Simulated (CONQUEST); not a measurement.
Write the native input for CONQUEST 1.3 that does the following.

| Item | Value |
| --- | --- |
| Task | single point |
| Functional | PBEsol |
| Potentials or basis | PseudoDojo NC PBEsol, DZP, grid cutoff 120 Ha |
| k mesh | 7 × 4 × 4 |
| Occupations | fermi-dirac, width 0.05 eV |
| Spin | no spin polarisation |
| Solver | diagonalisation |
| SCF tolerance | 1e-06 |

GaAs:

```
CELL_PARAMETERS angstrom
3.99359 0.00000 0.00000
0.00000 6.58611 0.00000
0.00000 0.00000 6.91710
ATOMIC_POSITIONS crystal
As 0.00000 0.87402 0.33333
As 0.50000 0.87402 0.83333
As 0.00000 0.37402 0.66667
As 0.50000 0.37402 0.16667
Ga 0.00000 0.49998 0.33333
Ga 0.50000 0.49998 0.83333
Ga 0.00000 0.99998 0.66667
Ga 0.50000 0.99998 0.16667
```

Measurements of this composition are mostly on another form, of space group No. 216.

These files were run (other wordings do the same):

Conquest_input

```
IO.Title GaAs
IO.Coordinates coords.dat
IO.FractionalAtomicCoords T
IO.Iprint 2
IO.Iprint_init 1
General.NumberOfSpecies 2
General.PseudopotentialType hamann
AtomMove.TypeOfRun static
AtomMove.FullStress T
Grid.GridCutoff 120
DM.SolutionMethod diagon
Diag.MPMesh T
Diag.GammaCentred T
Diag.MPMeshX 7
Diag.MPMeshY 4
Diag.MPMeshZ 4
Diag.kT 0.00183747
minE.SCTolerance 1e-6
SC.MaxIters 100
IO.AtomChargeOutput T
IO.DumpChargeDensity T
IO.DumpESPot T
%block ChemicalSpeciesLabel
1 74.920 As
2 69.720 Ga
%endblock
```

coords.dat

```
    7.5467921912     0.0000000000     0.0000000000
    0.0000000000    12.4459425960     0.0000000000
    0.0000000000     0.0000000000    13.0714275095
8
  0.0000000000   0.8740159000   0.3333333330 1 T T T
  0.5000000000   0.8740159000   0.8333333330 1 T T T
  0.0000000000   0.3740159000   0.6666666670 1 T T T
  0.5000000000   0.3740159000   0.1666666670 1 T T T
  0.0000000000   0.4999841000   0.3333333330 2 T T T
  0.5000000000   0.4999841000   0.8333333330 2 T T T
  0.0000000000   0.9999841000   0.6666666670 2 T T T
  0.5000000000   0.9999841000   0.1666666670 2 T T T
```

Potentials or basis: PseudoDojo NC PBEsol, DZP, grid cutoff 120 Ha.

Command:

```bash
$ OMP_NUM_THREADS=1 Conquest
```

It gave:

```yaml
Pressure: 0.5 GPa
Largest_force: 0.025 eV/Å
Band_gap_on_the_k_mesh: 0.46 eV
Mulliken_charges: As -0.47; Ga +0.47 e
```

Caveat: Mulliken charges move with the basis; the box holds several primitive cells, so bands are folded and the points are those of the box's own zone; an odd mesh through Γ misses points on the zone boundary, where band edges often lie; the basis of atomic orbitals isn't converged, which shifts pressures, moduli and gaps.

It took 2.6 min on 1 thread of Intel(R) Xeon(R) Platinum 8259CL CPU @ 2.50GHz (Skylake/Cascade Lake), on a shared host, peak memory 1.6 GiB.
